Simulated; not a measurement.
A plane-wave DFT run (scalar-relativistic PAW potentials unless the input names others): input and command.

```yaml
crystal:
  lattice:
    - [2.842767377, 1.6412725103, 3.3242494614]
    - [-2.842767377, 1.6412725103, 3.3242494614]
    - [0.0, -3.2825450207, 3.3242494614]
  atoms:
    - { symbol: Rb, position: [0.5160784161, 0.5160784161, 0.5160784161], spin: 2.0 }
    - { symbol: "N", position: [0.963484809, 0.963484809, 0.963484809] }
    - { symbol: O, position: [0.0909350565, 0.705667662, 0.0909350565] }
    - { symbol: O, position: [0.705667662, 0.0909350565, 0.0909350565] }
    - { symbol: O, position: [0.0909350565, 0.0909350565, 0.705667662] }
basis:
  ecutwfc: 420
kpoints:
  mp_grid: { grid: [6, 6, 6] }
hamiltonian:
  xc: pbe
scf:
  occupations: { method: gaussian, width: 0.02 }
  max_iter: 100
output:
  forces: true
  eigenvalues: true
  stress: true
```

```bash
dft run input.yaml --threads 1 --pin off --max-ram 2560MiB --backend cpu --events-out ev --progress --plain --runs-dir out
```

Task: What is wrong with this input?

Result: The program refuses it, because of a moment without spin polarisation (crystal.atoms[0].spin: not typed → 2.0). Without that key it is accepted.

Abridged log:
```
Error: inconsistent input (magnetization.spin_polarized): false but per-atom `spin:`, `per_species`, `initial_magnetization`, `magnetic_field`, or `spin_locking` is set
```